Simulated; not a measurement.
Bi: pressure against volume scale

Results calculated with an electronic-structure code, not measured. Periodic Kohn-Sham DFT of a crystal at fixed atoms, scaled to volume_scale times the given cell; pressure positive in compression, energy less spherical unpolarised free atoms, largest_vzz the field gradient of largest size among the nuclei.

The cell before it is scaled or strained (space group C2/m, No. 12):
```
CELL_PARAMETERS angstrom
3.33630 -3.05540 0.00000
3.33630 3.05540 0.00000
-1.15100 0.00000 3.09290
ATOMIC_POSITIONS crystal
Bi 0.25180 0.25180 0.14900
Bi 0.74820 0.74820 0.85100
```

Settings of every row: method all-electron PAW; functional PBE; relativity scalar; k mesh 8x8x11; filling fermi-dirac; smearing width 0.05 eV; nucleus gaussian.

Atom start moment: 0 on all atoms.

Limits: field gradient without spin-orbit coupling on heavy atoms; no gap: field gradients move with the k mesh; no spin-orbit coupling on heavy atoms.

```
row  volume scale  V (Å³/atom)  pressure (GPa)  largest V_zz (1e21 V/m^2)
  1          0.94       29.636           8.831                    -12.334
  2          0.96       30.267            7.08                    -12.396
  3          0.98       30.898           5.507                    -12.434
  4          0.99       31.213           4.781                    -12.444
  5          1.01       31.843               ?                          ?
  6          1.02       32.159           2.824                    -12.452
  7          1.04       32.789           1.683                    -12.444
```

Question: what pressure should row 5 give?

Worked fit of pressure. Take u = (V_r/V)^(2/3) − 1 with V_r = 31.056 Å³ an atom, which is twice the finite (Eulerian) strain; such expansions in the strain, on which the Birch-Murnaghan equation of state is built, carry the rest volume and the bulk modulus. The shown rows have u = 0.03169, 0.0173, 0.00341, -0.00336, -0.023, -0.03555. Least squares give pressure = 5.1383 + 107.153 × u + 288.53 × u² + 233 × u³ GPa; a parabola predicts inner rows, each left out in turn, worse (root mean square 0.0027 against 0.00098 GPa). The rows lie off it by 0.000, 0.000, 0.000, -0.001, 0.000, 0.000. The withheld row has u = -0.01655, so the fit gives 5.1383 + 107.153 × (-0.01655) + 288.53 × (-0.01655)² + 233 × (-0.01655)³ = 3.443 GPa.

The calculation gave 3.442 GPa. The fit lies 0.001 GPa (0.014 % of the column's range) above it, one unit of the last digit.

The other values of row 5: largest V_zz -12.453 1e21 V/m^2.

Timing: 7 timed runs behind this (inputs of 2 atoms) needed 18 to 36 s of wall time each (median 20 s), on one thread of Intel Xeon Platinum 8375C (Ice Lake) or Intel Xeon Platinum 8488C (Sapphire Rapids). Launch command: `dft run input.yaml --threads 1 --pin off --max-ram 3072MiB --backend cpu --events-out ev --progress --plain --runs-dir out`. The hosts were shared, so the times are rough. The program was a development build.
